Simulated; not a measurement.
# TiO2 (C2/m): further runs, part 2 of 2

The steps go on from the part before.

**4. Single point, PBE**

The input, input.yaml:

```yaml
crystal:
  lattice:
    - [6.1535771931, -1.8834685, 0.0]
    - [6.1535771931, 1.8834685, 0.0]
    - [-1.9283261078, 0.0, 6.3289668713]
  atoms:
    - { symbol: Ti, position: [0.900071, 0.900071, 0.289602] }
    - { symbol: Ti, position: [0.195286, 0.195286, 0.283762] }
    - { symbol: Ti, position: [0.099929, 0.099929, 0.710398] }
    - { symbol: Ti, position: [0.804714, 0.804714, 0.716238] }
    - { symbol: O, position: [0.361931, 0.361931, 0.293397] }
    - { symbol: O, position: [0.2634885, 0.2634885, 0.6525] }
    - { symbol: O, position: [0.8671885, 0.8671885, 0.995291] }
    - { symbol: O, position: [0.7365115, 0.7365115, 0.3475] }
    - { symbol: O, position: [0.9416475, 0.9416475, 0.630021] }
    - { symbol: O, position: [0.1328115, 0.1328115, 0.004709] }
    - { symbol: O, position: [0.638069, 0.638069, 0.706603] }
    - { symbol: O, position: [0.0583525, 0.0583525, 0.369979] }
hamiltonian:
  xc: pbe
  pseudopotentials: { kind: paw }
kpoints:
  mp_grid: { grid: [8, 8, 4] }
scf:
  occupations: { method: gaussian, width: 0.011 }
output:
  forces: true
  stress: true
  eigenvalues: true
  write_density: true
  write_potential: true
  elf: true
  volumetric_format: npy
```

Potentials or basis: built-in PAW.

Started as:

```bash
dft run input.yaml --threads 4 --pin off --max-ram 11264MiB --backend cpu --events-out ev --progress --plain --runs-dir out
```

Standard output:

```text
[... 80 lines left out ...]
  k-point 2: bands = ["-49.9721", "-49.9614", "-49.8752", "-49.8681", "-26.3820", "-26.3369", "-26.2497", "-26.2345", "-26.2262", "-26.1816", "-26.1780", "-26.1566", "-26.0986", "-26.0971", "-26.0799", "-26.0769", "-11.1307", "-10.5790", "-10.2238", "-10.0028", "-9.9032", "-9.8477", "-9.6488", "-9.5060", "2.0156", "2.0929", "2.2171", "2.3016", "2.8946", "2.9754", "3.0812", "3.2349", "3.5596", "3.6089", "3.9434", "4.3145", "4.4866", "4.6178", "4.6827", "4.8552", "4.9722", "5.2156", "5.2477", "5.4139", "5.4673", "5.5017", "5.5721", "5.7282", "9.0125", "9.2737", "9.4380", "9.5460", "9.5568", "9.8350", "10.4308", "10.4740", "10.6653", "10.8579", "10.9935", "11.1966"]
  k-point 77: bands = ["-49.9712", "-49.9616", "-49.8755", "-49.8685", "-26.3521", "-26.2904", "-26.2594", "-26.2360", "-26.2040", "-26.1868", "-26.1804", "-26.1754", "-26.1312", "-26.1146", "-26.0967", "-26.0746", "-10.9382", "-10.6420", "-10.1454", "-10.1042", "-10.0107", "-9.8541", "-9.5925", "-9.5783", "2.1841", "2.2030", "2.3431", "2.4699", "2.5603", "2.7898", "2.8392", "3.4329", "3.5449", "3.7294", "4.1990", "4.2624", "4.3726", "4.4689", "4.7020", "4.9590", "4.9743", "4.9790", "5.0573", "5.0763", "5.3143", "5.7499", "5.9416", "5.9579", "9.1559", "9.2620", "9.4052", "9.5628", "9.5784", "9.6908", "10.4273", "10.6011", "10.7091", "10.7222", "11.1221", "11.2306"]
```

v_z.tsv:

```text
# z_ang	v_es[eV]	v_tot[eV]
# format = dft-planar-average/11
# xc	pbe
# density_cutoff_ev	1680
# datasets	Ti=:simpson_from_first_knot:soft	O=:simpson_from_first_knot:soft
# lattice	6.153577193	-1.883468500	0.000000000
# lattice	6.153577193	1.883468500	0.000000000
# lattice	-1.928326108	0.000000000	6.328966871
# sites	12
# site	22	10.518865658	0.000000000	1.832881464
# site	22	1.856229278	0.000000000	1.795920297
# site	22	-0.140037380	0.000000000	4.496085407
# site	22	8.522599000	0.000000000	4.533046574
# site	8	3.888575599	0.000000000	1.856899893
# site	8	1.984560863	0.000000000	4.129650884
# site	8	8.753377131	0.000000000	6.299163766
# site	8	8.394267415	0.000000000	2.199315988
# site	8	10.374115217	0.000000000	3.987382037
# site	8	1.625451147	0.000000000	0.029803105
# site	8	6.490252679	0.000000000	4.472066978
# site	8	0.004713061	0.000000000	2.341584834
0.000000	7.673809e0	-8.360453e-1
0.147027	7.943582e0	-4.816088e-1
0.294054	8.668164e0	4.865163e-1
0.441081	9.555752e0	1.726133e0
0.588108	1.040248e1	2.952551e0
0.735135	1.067069e1	3.529528e0
[... 37 lines left out ...]
6.322158	8.668164e0	4.865163e-1
6.469185	7.943582e0	-4.816088e-1
```

Run time: 39 s. Hardware: 4 threads of Intel Xeon at 2.50GHz (Skylake/Cascade Lake), shared host; peak memory 0.89 GiB.

Results:

| Quantity | Value |
| --- | --- |
| Free energy | -14555.0687 eV |
| Pressure | -1.2 GPa |
| Largest force | 0.186 eV/Å |
| Band gap on the k mesh | 2.75 eV, indirect (least direct gap 2.92 eV) |

Forces in eV/Å, atoms in the order of the input:
```
Ti   0.028  0.000 -0.071
Ti  -0.054  0.000 -0.178
Ti  -0.028  0.000  0.071
Ti   0.054  0.000  0.178
O   -0.032  0.000 -0.010
O   -0.002  0.000  0.043
O   -0.056  0.000 -0.055
O    0.002  0.000 -0.043
O    0.030  0.000  0.032
O    0.056  0.000  0.055
O    0.032  0.000  0.010
O   -0.030  0.000 -0.032
```

Caveat: the pressure holds a Pulay correction of +0.6 GPa for the finite cutoff. A k mesh can miss the band edges.

**5. Relaxation of cell and atoms, PBE**

input.yaml, as its differences from that of step 4:

```diff
@@ -24,3 +24,3 @@
 scf:
-  occupations: { method: gaussian, width: 0.011 }
+  occupations: { method: fermi_dirac, width: 0.05 }
 output:
@@ -28,6 +28,5 @@
   stress: true
-  eigenvalues: true
-  write_density: true
-  write_potential: true
-  elf: true
-  volumetric_format: npy
+relax:
+  f_tol: 0.01
+  max_steps: 40
+  cell: { stress_tol: 0.05 }
```

Potentials or basis: built-in PAW.

Started as:

```bash
dft run input.yaml --threads 4 --pin off --max-ram 11264MiB --backend cpu --events-out ev --progress --plain --runs-dir out
```

Standard output:

```text
Warning: RAYON_NUM_THREADS=4 ignored (pool sized by the plan → 4); use --threads N
Engine: dft, x86_64-unknown-linux-gnu
Pseudopotentials: kind: paw
Pseudopotential: Ti, paw, valence charge 12, recommended cutoff 420 eV (normal), Ti.paw
Pseudopotential: O, paw, valence charge 6, recommended cutoff 420 eV (normal), O.paw
Functional definition: PBE
  parameter kappa = 0.804
  parameter beta = 0.06672455060314922
  exchange = pbe_x(kappa = kappa, mu = beta*pi^2/3)
  correlation = pbe_c(beta = beta)
Crystal: 12 atoms, lattice volume = 146.706 Å³
Basis set: ecut = 420 eV, 2869 PW (Γ), exchange–correlation on 90×90×90 points (8 copies of the dense FFT grid, shifted against one another)
Bands: 60, of which v1, the nominal top of the filled ones, is band 48 counted from 1 (47 counted from 0)
Symmetry: 4 space group operations
Space group: C2/m (ITA 12), of the structure as read, at distance tolerance 5.3e-5 Å
k-points: 78 of 256
Non-local potential: Ti, projectors of the file, l = 0: 3, l = 1: 2, l = 2: 3, l = 3: 1
[... 153 lines left out ...]
  atom  12  O     -0.00313332    -0.00000000     0.00151447
  max |Σ_I F_I| component: 4.34e-19 eV/Å
--- Stress (GPa, compression-positive) ---
        0.008451       0.000000      -0.002321
        0.000000       0.002826       0.000000
       -0.002321       0.000000      -0.008780
  P = ⅓ Tr σ = 0.0008 GPa (0.008 kbar)
--- Relaxed structure (7 steps of the walk, 7 accepted, 2 SCFs on fresh bases) ---
  F+E_penalty+E_count = -14555.07509906 eV   max|allowed force component| = 3.133e-3 eV/Å   (the final SCF, on the basis selected at the relaxed cell)
  cell:  # Å, volume = 145.9643 Å³
    - [6.134683936700696, -1.8776729693541223, -0.006373933182922433]
    - [6.134683936700696, 1.8776729693541223, -0.006373933182922432]
    - [-1.9289611940686566, 1.972013769747812e-18, 6.337848031778605]
  atoms:
    - { symbol: Ti, position: [0.8993947705257506, 0.8993947705257506, 0.28982960574010125] }
    - { symbol: Ti, position: [0.19390817869084037, 0.19390817869084037, 0.28107936854601995] }
    - { symbol: Ti, position: [0.10060522947424999, 0.10060522947424999, 0.710170394259899] }
    - { symbol: Ti, position: [0.8060918213091596, 0.8060918213091596, 0.7189206314539802] }
    - { symbol: O, position: [0.3613148515294792, 0.3613148515294792, 0.2932114065680522] }
    - { symbol: O, position: [0.26441721309244437, 0.26441721309244437, 0.6547368360268231] }
    - { symbol: O, position: [0.8674479649458341, 0.8674479649458341, 0.9966229498305059] }
    - { symbol: O, position: [0.735582786907556, 0.735582786907556, 0.3452631639731771] }
    - { symbol: O, position: [0.9419431047129937, 0.9419431047129937, 0.6303157490327165] }
    - { symbol: O, position: [0.1325520350541661, 0.1325520350541661, 0.0033770501694940216] }
    - { symbol: O, position: [0.638685148470521, 0.638685148470521, 0.7067885934319479] }
    - { symbol: O, position: [0.05805689528700648, 0.05805689528700648, 0.36968425096728375] }
```

It took 3.7 min on 4 threads of Intel Xeon at 2.50GHz (Skylake/Cascade Lake), shared host; peak memory 0.92 GiB.

What came out:

```yaml
Free_energy: -14555.0751 eV
Relaxed_volume: 12.16 Å³/atom
Relaxed_cell: a = 6.416 Å, b = 6.416 Å, c = 6.625 Å, α = 106.22°, β = 106.22°, γ = 34.04°
Space_group_after_relaxing_to_0.05_Å: C2/m (No. 12)
Energy_gained_by_relaxing: 0.5 meV/atom
Ionic_steps: 9
Pressure_after_relaxing: 0.0 GPa
Largest_force_after_relaxing: 0.003 eV/Å
Band_gap_on_the_k_mesh: 2.77 eV
```

Forces in eV/Å, atoms in the order of the input:
```
Ti  -0.001  0.000 -0.003
Ti   0.001  0.000 -0.002
Ti   0.001  0.000  0.003
Ti  -0.001  0.000  0.002
O    0.001  0.000  0.001
O   -0.002  0.000  0.001
O   -0.001  0.000  0.002
O    0.002  0.000 -0.001
O    0.003  0.000 -0.002
O    0.001  0.000 -0.002
O   -0.001  0.000 -0.001
O   -0.003  0.000  0.002
```

The path:
```tsv
step	energy change (eV)	largest force (eV/Å)	volume (Å³)
1	0.0000	0.1860	146.71
2	-0.0065	0.1048	146.17
3	-0.0088	0.0260	145.90
4	-0.0091	0.0205	145.93
5	-0.0089	0.0349	145.98
6	-0.0090	0.0048	146.00
7	-0.0064	0.0048	146.00
8	-0.0065	0.0035	145.96
9	-0.0064	0.0035	145.96
```

Final structure:
```
Ti O
1.0
     6.13468   -1.87767   -0.00637
     6.13468    1.87767   -0.00637
    -1.92896    0.00000    6.33785
Ti O
4 8
Direct
  0.89939 0.89939 0.28983
  0.19391 0.19391 0.28108
  0.10061 0.10061 0.71017
  0.80609 0.80609 0.71892
  0.36131 0.36131 0.29321
  0.26442 0.26442 0.65474
  0.86745 0.86745 0.99662
  0.73558 0.73558 0.34526
  0.94194 0.94194 0.63032
  0.13255 0.13255 0.00338
  0.63869 0.63869 0.70679
  0.05806 0.05806 0.36968
```

Caveat: the plane-wave basis is chosen anew once the cell has moved, so the energies of steps on either side of that aren't comparable; the pressure holds a Pulay correction of +0.6 GPa for the finite cutoff.

**6. Summary**

| task | level | cell | smearing | gap on the mesh (eV) | pressure (GPa) | relaxed volume (Å³/atom) |
| --- | --- | --- | --- | --- | --- | --- |
| relaxation of cell and atoms | PBE+D4 | relaxed | fermi-dirac 0.05 eV | 2.81 | 0.0 | 11.97 |
| relaxation of cell and atoms | LDA | relaxed | fermi-dirac 0.05 eV | 2.85 | 0.0 | 11.51 |
| single point | PBE | as given | gaussian 0.011 eV | 2.75 | -1.2 | - |
| relaxation of cell and atoms | PBE | relaxed | fermi-dirac 0.05 eV | 2.77 | 0.0 | 12.16 |

Alike in all rows: potentials or basis built-in PAW; no spin polarisation; k mesh 8 × 8 × 4; cutoff (eV) 420.

Caveats: the plane-wave basis is chosen anew once the cell has moved, so the energies of steps on either side of that aren't comparable (some runs); the PAW data sets come from PBE, with cores solved anew for the run's functional, which leaves a small shift of forces and pressure (some runs).

Total energies depend on the potentials used, so only differences within one code and one set of settings carry meaning.
